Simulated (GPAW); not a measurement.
# Ti (P6_3/mmc) in GPAW: a series of runs

The runs below take Ti through relaxation of cell and atoms, with PBE+D3, revPBE.

Program: GPAW 26.7.0. These are calculated values, not measurements. Logs are shortened: lines on timing, memory, paths and dates and some standing lists are left out, and cuts for length are marked. The log counts tension as positive stress, the text compression.

## Step 1: The structure

Symmetry: P6_3/mmc, No. 194, hexagonal system. The conventional cell has a = 2.950 Å, b = 2.950 Å, c = 4.680 Å, α = 90.00°, β = 90.00°, γ = 120.00°. Ti (site symmetry -6m2) is surrounded by 12 Ti at 2.89 to 2.95 Å.

## Step 2: Relaxation of cell and atoms, PBE+D3

File run.py:

```python
from ase.calculators.mixing import SumCalculator
from ase.filters import FrechetCellFilter
from ase.io import read, write
from ase.optimize import FIRE
from dftd3.ase import DFTD3
from gpaw import GPAW, PW

atoms = read('Ti.xyz')

calc = GPAW(mode=PW(600),
            xc='PBE',
            kpts={'size': (7, 7, 4), 'gamma': True},
            occupations={'name': 'fermi-dirac', 'width': 0.05},
            nbands=24,
            convergence={'density': 1e-05, 'energy': 1e-05},
            maxiter=150,
            txt='gpaw.txt')
atoms.calc = SumCalculator([calc, DFTD3(method='pbe', damping='d3zero')])
opt = FIRE(FrechetCellFilter(atoms), trajectory='relax.traj', logfile='-')
done = opt.run(fmax=0.01, steps=40)
calc.write('gs.gpw')
write('result.traj', atoms)
print('Converged:', done)
print('Cell:', atoms.cell.cellpar().round(4))
print('Volume:', round(atoms.get_volume(), 4))
print(atoms.get_scaled_positions().round(5))
```

File Ti.xyz:

```xyz
2
Lattice="2.9500000000 0.0000000000 0.0000000000 -1.4750000000 2.5547749412 0.0000000000 0.0000000000 0.0000000000 4.6800000000" Properties=species:S:1:pos:R:3 pbc="T T T"
Ti     1.4750000001      0.8515916470      3.5100000000
Ti    -0.0000000001      1.7031832942      1.1700000000
```

Potentials or basis: GPAW PAW data sets (gpaw-data 1.2.1), pw.

The run is started by

```
$ OMP_NUM_THREADS=1 python run.py
```

gpaw.txt:

```text
__  _  _
 | _ |_)|_||  |
 |__||  | ||/\| - 26.7.0

Input parameters:
  mode=PW(ecut=600.0),
  convergence={'density': 1e-05, 'energy': 1e-05},
  kpts=MonkhorstPack(size=(7, 7, 4), gamma=True),
  maxiter=150,
  nbands=24,
  occupations=Occupations(name='fermi-dirac', width=0.05),
  xc=XC(name='PBE')

Diagonalizing LCAO Hamiltonian
Converting LCAO to pw mode

          Ti

        Ti

Atoms  # Å, Bohr magnetons
|   | symbol |         x |        y |        z |    initial magnetic moments |
|---|--------|-----------|----------|----------|-----------------------------|
| 0 |     Ti |  1.475000 | 0.851592 | 3.510000 | ( 0.0000,  0.0000,  0.0000) |
| 1 |     Ti | -0.000000 | 1.703183 | 1.170000 | ( 0.0000,  0.0000,  0.0000) |

Unit cell  # Å
| periodic |         x |        y |        z |  lengths |     angles |
|----------|-----------|----------|----------|----------|------------|
|      yes |  2.950000 | 0.000000 | 0.000000 | 2.950000 |  90.000000 |
|      yes | -1.475000 | 2.554775 | 0.000000 | 2.950000 |  90.000000 |
|      yes |  0.000000 | 0.000000 | 4.680000 | 4.680000 | 120.000000 |

Number of symmetries: 12
Symmetry operations  # r_c * U_cc + t_c -> r_c
|    | kind |            matrix            |
|----|------|------------------------------|
|  0 |  σ   |  1, 1, 0,  0,-1, 0,  0, 0, 1 |
|  1 |  S6  |  1, 1, 0, -1, 0, 0,  0, 0,-1 |
|  2 |  E   |  1, 0, 0,  0, 1, 0,  0, 0, 1 |
|  3 |  C2  |  1, 0, 0, -1,-1, 0,  0, 0,-1 |
|  4 |  C2  |  0, 1, 0,  1, 0, 0,  0, 0,-1 |
|  5 |  C3  |  0, 1, 0, -1,-1, 0,  0, 0, 1 |
|  6 |  S6  |  0,-1, 0,  1, 1, 0,  0, 0,-1 |
|  7 |  σ   |  0,-1, 0, -1, 0, 0,  0, 0, 1 |
|  8 |  σ   | -1, 0, 0,  1, 1, 0,  0, 0, 1 |
|  9 |  i   | -1, 0, 0,  0,-1, 0,  0, 0,-1 |
| 10 |  C3  | -1,-1, 0,  1, 0, 0,  0, 0, 1 |
| 11 |  C2  | -1,-1, 0,  0, 1, 0,  0, 0,-1 |
[... 145 lines left out ...]
|          2 |       -25.067 |     2.000 |
|          3 |       -24.467 |     2.000 |
|          4 |       -24.467 |     2.000 |
|          5 |       -24.394 |     2.000 |
|          6 |       -24.372 |     2.000 |
|          7 |       -24.372 |     2.000 |
[... 8 lines left out ...]
|         16 |         9.982 |     0.000 |
|         17 |         9.982 |     0.000 |
|        ... |               |           |
|         23 |        25.644 |     0.000 |

No gap
No difference between direct/indirect transitions

Stress tensor  # eV/Ang^3
|         x |         y |        z |
|-----------|-----------|----------|
|  0.014142 | -0.000000 | 0.000000 |
| -0.000000 |  0.014142 | 0.000000 |
|  0.000000 |  0.000000 | 0.009122 |

Forces  # eV/Ang
|       x |       y |        z |
|---------|---------|----------|
| 0.00000 | 0.00000 | -0.00004 |  # Ti   0
| 0.00000 | 0.00000 |  0.00004 |  # Ti   1

Interpolating wave functions to new cell

          Ti

        Ti

Atoms  # Å, Bohr magnetons
|   | symbol |         x |        y |        z |    initial magnetic moments |
|---|--------|-----------|----------|----------|-----------------------------|
| 0 |     Ti |  1.469307 | 0.848305 | 3.497643 | ( 0.0000,  0.0000,  0.0000) |
| 1 |     Ti | -0.000000 | 1.696609 | 1.165882 | ( 0.0000,  0.0000,  0.0000) |

Unit cell  # Å
| periodic |         x |         y |         z |  lengths |     angles |
|----------|-----------|-----------|-----------|----------|------------|
|      yes |  2.938614 | -0.000000 | -0.000000 | 2.938614 |  90.000000 |
|      yes | -1.469307 |  2.544914 |  0.000000 | 2.938614 |  90.000000 |
|      yes | -0.000000 |  0.000000 |  4.663525 | 4.663525 | 120.000000 |
[... 818 lines left out ...]
No gap
No difference between direct/indirect transitions

Stress tensor  # eV/Ang^3
|         x |         y |         z |
|-----------|-----------|-----------|
| -0.052750 | -0.000000 | -0.000000 |
| -0.000000 | -0.052750 |  0.000000 |
| -0.000000 |  0.000000 | -0.055822 |

Forces  # eV/Ang
|       x |        y |        z |
|---------|----------|----------|
| 0.00000 |  0.00000 |  0.00036 |  # Ti   0
| 0.00000 | -0.00000 | -0.00036 |  # Ti   1

Interpolating wave functions to new cell

          Ti

        Ti

Atoms  # Å, Bohr magnetons
|   | symbol |         x |        y |        z |    initial magnetic moments |
|---|--------|-----------|----------|----------|-----------------------------|
| 0 |     Ti |  1.432355 | 0.826970 | 3.423654 | ( 0.0000,  0.0000,  0.0000) |
| 1 |     Ti | -0.000000 | 1.653941 | 1.141206 | ( 0.0000,  0.0000,  0.0000) |

Unit cell  # Å
| periodic |         x |         y |         z |  lengths |     angles |
|----------|-----------|-----------|-----------|----------|------------|
|      yes |  2.864709 | -0.000000 | -0.000000 | 2.864709 |  90.000000 |
|      yes | -1.432355 |  2.480911 |  0.000000 | 2.864709 |  90.000000 |
|      yes | -0.000000 |  0.000000 |  4.564860 | 4.564860 | 120.000000 |
[... 812 lines left out ...]
No gap
No difference between direct/indirect transitions

Stress tensor  # eV/Ang^3
|         x |         y |         z |
|-----------|-----------|-----------|
| -0.044117 | -0.000000 | -0.000000 |
| -0.000000 | -0.044117 |  0.000000 |
| -0.000000 |  0.000000 | -0.046668 |

Forces  # eV/Ang
|       x |        y |        z |
|---------|----------|----------|
| 0.00000 |  0.00000 | -0.00007 |  # Ti   0
| 0.00000 | -0.00000 |  0.00007 |  # Ti   1

Interpolating wave functions to new cell

          Ti

        Ti

Atoms  # Å, Bohr magnetons
|   | symbol |         x |        y |        z |    initial magnetic moments |
|---|--------|-----------|----------|----------|-----------------------------|
| 0 |     Ti |  1.438287 | 0.830395 | 3.440696 | ( 0.0000,  0.0000,  0.0000) |
| 1 |     Ti | -0.000000 | 1.660790 | 1.146885 | ( 0.0000,  0.0000,  0.0000) |

Unit cell  # Å
| periodic |         x |         y |         z |  lengths |     angles |
|----------|-----------|-----------|-----------|----------|------------|
|      yes |  2.876573 | -0.000000 | -0.000000 | 2.876573 |  90.000000 |
|      yes | -1.438287 |  2.491185 |  0.000000 | 2.876573 |  90.000000 |
|      yes | -0.000000 |  0.000000 |  4.587581 | 4.587581 | 120.000000 |
[... 812 lines left out ...]
No gap
No difference between direct/indirect transitions

Stress tensor  # eV/Ang^3
|         x |         y |         z |
|-----------|-----------|-----------|
| -0.032551 | -0.000000 | -0.000000 |
| -0.000000 | -0.032551 |  0.000000 |
| -0.000000 |  0.000000 | -0.034110 |

Forces  # eV/Ang
|       x |        y |        z |
|---------|----------|----------|
| 0.00000 |  0.00000 | -0.00004 |  # Ti   0
| 0.00000 | -0.00000 |  0.00004 |  # Ti   1

Interpolating wave functions to new cell

          Ti

        Ti

Atoms  # Å, Bohr magnetons
|   | symbol |         x |        y |        z |    initial magnetic moments |
|---|--------|-----------|----------|----------|-----------------------------|
| 0 |     Ti |  1.442478 | 0.832815 | 3.453572 | ( 0.0000,  0.0000,  0.0000) |
| 1 |     Ti | -0.000000 | 1.665630 | 1.151179 | ( 0.0000,  0.0000,  0.0000) |

Unit cell  # Å
| periodic |         x |         y |         z |  lengths |     angles |
|----------|-----------|-----------|-----------|----------|------------|
|      yes |  2.884956 | -0.000000 | -0.000000 | 2.884956 |  90.000000 |
|      yes | -1.442478 |  2.498445 |  0.000000 | 2.884956 |  90.000000 |
|      yes | -0.000000 |  0.000000 |  4.604751 | 4.604751 | 120.000000 |
[... 386 lines left out ...]
No gap
No difference between direct/indirect transitions

Stress tensor  # eV/Ang^3
|         x |         y |         z |
|-----------|-----------|-----------|
| -0.032637 | -0.000000 | -0.000000 |
| -0.000000 | -0.032637 |  0.000000 |
| -0.000000 |  0.000000 | -0.034175 |

Forces  # eV/Ang
|       x |        y |        z |
|---------|----------|----------|
| 0.00000 | -0.00000 | -0.00004 |  # Ti   0
| 0.00000 |  0.00000 |  0.00004 |  # Ti   1

Interpolating wave functions to new cell

          Ti

        Ti

Atoms  # Å, Bohr magnetons
|   | symbol |         x |        y |        z |    initial magnetic moments |
|---|--------|-----------|----------|----------|-----------------------------|
| 0 |     Ti |  1.442393 | 0.832766 | 3.453520 | ( 0.0000,  0.0000,  0.0000) |
| 1 |     Ti | -0.000000 | 1.665532 | 1.151162 | ( 0.0000,  0.0000,  0.0000) |

Unit cell  # Å
| periodic |         x |         y |         z |  lengths |     angles |
|----------|-----------|-----------|-----------|----------|------------|
|      yes |  2.884787 | -0.000000 | -0.000000 | 2.884787 |  90.000000 |
|      yes | -1.442393 |  2.498299 |  0.000000 | 2.884787 |  90.000000 |
|      yes | -0.000000 |  0.000000 |  4.604682 | 4.604682 | 120.000000 |
[... 1227 lines left out ...]
No gap
No difference between direct/indirect transitions

Stress tensor  # eV/Ang^3
|         x |         y |         z |
|-----------|-----------|-----------|
| -0.033305 | -0.000000 | -0.000000 |
| -0.000000 | -0.033305 |  0.000000 |
| -0.000000 |  0.000000 | -0.034653 |

Forces  # eV/Ang
|       x |        y |        z |
|---------|----------|----------|
| 0.00000 | -0.00000 | -0.00007 |  # Ti   0
| 0.00000 | -0.00000 |  0.00007 |  # Ti   1

Interpolating wave functions to new cell

          Ti

        Ti

Atoms  # Å, Bohr magnetons
|   | symbol |         x |        y |        z |    initial magnetic moments |
|---|--------|-----------|----------|----------|-----------------------------|
| 0 |     Ti |  1.441821 | 0.832436 | 3.453269 | ( 0.0000,  0.0000,  0.0000) |
| 1 |     Ti | -0.000000 | 1.664871 | 1.151080 | ( 0.0000,  0.0000,  0.0000) |

Unit cell  # Å
| periodic |         x |         y |         z |  lengths |     angles |
|----------|-----------|-----------|-----------|----------|------------|
|      yes |  2.883641 | -0.000000 | -0.000000 | 2.883641 |  90.000000 |
|      yes | -1.441821 |  2.497307 |  0.000000 | 2.883641 |  90.000000 |
|      yes | -0.000000 |  0.000000 |  4.604350 | 4.604350 | 120.000000 |
[... 391 lines left out ...]
Stress tensor  # eV/Ang^3
|         x |         y |         z |
|-----------|-----------|-----------|
| -0.033736 | -0.000000 | -0.000000 |
| -0.000000 | -0.033736 |  0.000000 |
| -0.000000 |  0.000000 | -0.034936 |

Forces  # eV/Ang
|        x |        y |        z |
|----------|----------|----------|
| -0.00000 |  0.00000 | -0.00008 |  # Ti   0
|  0.00000 | -0.00000 |  0.00008 |  # Ti   1

# Writing to gs.gpw (mode='')
```

It took 3.7 min on 1 thread of Arm Neoverse V1, shared host; peak memory 0.35 GiB.

What came out:

* Free energy: -14.2737 eV
* Relaxed volume: 16.57 Å³/atom
* Relaxed cell: a = 2.883 Å, b = 2.883 Å, c = 4.604 Å, α = 90.00°, β = 90.00°, γ = 120.00°
* Space group after relaxing (to 0.05 Å): P6_3/mmc (No. 194)
* Energy gained by relaxing: 17.8 meV/atom
* Ionic steps: 23
* Pressure after relaxing: 0.0 GPa
* Band gap on the k mesh: none (metal or under the smearing width)
* Dispersion energy per atom: -0.477 eV

Step by step:
```
step  energy change (eV)  largest force (eV/Å)  pressure (GPa)  volume (Å³)
   1              0.0000                0.0000           -6.82        35.27
   2             -0.0128                0.0001           -5.70        34.88
   3             -0.0292                0.0000           -3.52        34.17
   4             -0.0355                0.0001           -0.52        33.28
   5             -0.0240                0.0004            2.82        32.41
   6             -0.0250                0.0001            2.68        32.44
   7             -0.0265                0.0001            2.41        32.51
   8             -0.0285                0.0001            2.02        32.61
   9             -0.0307                0.0001            1.54        32.73
  10             -0.0329                0.0001            0.99        32.87
  11             -0.0346                0.0000            0.40        33.03
  12             -0.0357                0.0000           -0.20        33.19
  13             -0.0357                0.0000           -0.20        33.19
  14             -0.0357                0.0000           -0.19        33.19
  15             -0.0357                0.0000           -0.18        33.19
  16             -0.0356                0.0000           -0.18        33.19
  17             -0.0356                0.0000           -0.16        33.18
  18             -0.0357                0.0000           -0.15        33.18
  19             -0.0357                0.0000           -0.14        33.18
  20             -0.0356                0.0000           -0.12        33.17
  21             -0.0356                0.0001           -0.10        33.16
  22             -0.0356                0.0001           -0.07        33.16
  23             -0.0355                0.0001           -0.04        33.15
```

Final structure:
```
Ti
1.0
     2.88330    0.00000    0.00000
    -1.44165    2.49701    0.00000
     0.00000    0.00000    4.60431
Ti
2
Direct
  0.66667 0.33333 0.75000
  0.33333 0.66667 0.25000
```

Levels at points of the mesh, in eV from the Fermi level:
```
           k point  band 9  band 10  band 11  band 12  band 13  band 14  band 15  band 16
(0.00, 0.00, 0.00)   -6.34    -2.86     0.75     0.75     0.75     0.82     1.27     1.27
(0.00, 0.00, 0.50)   -4.45    -4.45    -0.01    -0.01     0.66     0.66     0.66     0.66
```

Caveat: the real-space grid changes only in steps as the cell moves; pairwise dispersion overbinds metals, which lowers pressure and volume.

## Step 3: Relaxation of cell and atoms, revPBE, target pressure 2 GPa, at which the enthalpy is minimised

File run.py:

```python
from ase import Atoms
from ase.filters import FrechetCellFilter
from ase.io import write
from ase.optimize import LBFGS
from ase.units import GPa
from gpaw import GPAW, PW

atoms = Atoms(['Ti', 'Ti'],
              cell=[[2.95, 0.0, 0.0],
                    [-1.475, 2.5547749412, 0.0],
                    [0.0, 0.0, 4.68]],
              scaled_positions=[[0.6666666667, 0.3333333333, 0.75],
                                [0.3333333333, 0.6666666667, 0.25]],
              pbc=True)

calc = GPAW(mode=PW(600),
            xc='revPBE',
            kpts={'size': (7, 7, 4), 'gamma': True},
            occupations={'name': 'fermi-dirac', 'width': 0.05},
            nbands=24,
            convergence={'density': 1e-06, 'energy': 1e-06, 'eigenstates': 1e-10},
            maxiter=150,
            txt='gpaw.txt')
atoms.calc = calc
opt = LBFGS(FrechetCellFilter(atoms, scalar_pressure=2 * GPa), trajectory='relax.traj', logfile='-')
done = opt.run(fmax=0.02, steps=40)
calc.write('gs.gpw')
write('result.traj', atoms)
print('Converged:', done)
print('Cell:', atoms.cell.cellpar().round(4))
print('Volume:', round(atoms.get_volume(), 4))
print(atoms.get_scaled_positions().round(5))
```

Potentials or basis: the program's PAW data sets (release 1.2.1) made for this functional, pw.

The run is started by

```
$ OMP_NUM_THREADS=1 python run.py
```

Run time: 76 s. Hardware: 1 thread of Arm Neoverse V1, shared host; peak memory 0.2 GiB.

The run converged. Its results:

- Free energy: -12.7022 eV
- Relaxed volume: 17.37 Å³/atom
- Relaxed cell: a = 2.928 Å, b = 2.928 Å, c = 4.681 Å, α = 90.00°, β = 90.00°, γ = 120.00°
- Space group after relaxing (to 0.05 Å): P6_3/mmc (No. 194)
- Energy change on relaxing (the enthalpy is what falls): +3.1 meV/atom
- Ionic steps: 5
- Pressure after relaxing: 2.0 GPa
- Band gap on the k mesh: none (metal or under the smearing width)

The path:
| step | energy change (eV) | largest force (eV/Å) | pressure (GPa) | volume (Å³) |
| --- | --- | --- | --- | --- |
| 1 | 0.0000 | 0.0000 | 0.29 | 35.27 |
| 2 | 0.0014 | 0.0000 | 0.74 | 35.13 |
| 3 | 0.0070 | 0.0000 | 2.08 | 34.72 |
| 4 | 0.0069 | 0.0000 | 2.07 | 34.72 |
| 5 | 0.0062 | 0.0000 | 2.00 | 34.74 |

Final structure:
```yaml
crystal:
  lattice:
    - [2.92756, 0.00000, 0.00000]
    - [-1.46378, 2.53534, 0.00000]
    - [0.00000, 0.00000, 4.68099]
  atoms:
    - { symbol: Ti, position: [0.66667, 0.33333, 0.75000] }
    - { symbol: Ti, position: [0.33333, 0.66667, 0.25000] }
```

Levels at points of the mesh, in eV from the Fermi level:
```
           k point  band 10  band 11  band 12  band 13  band 14  band 15
(0.00, 0.00, 0.00)    -2.74     0.59     0.74     0.74     0.79     1.22
(0.00, 0.00, 0.50)    -4.42     0.00     0.00     0.66     0.66     0.66
```

Caveat: the real-space grid changes only in steps as the cell moves.
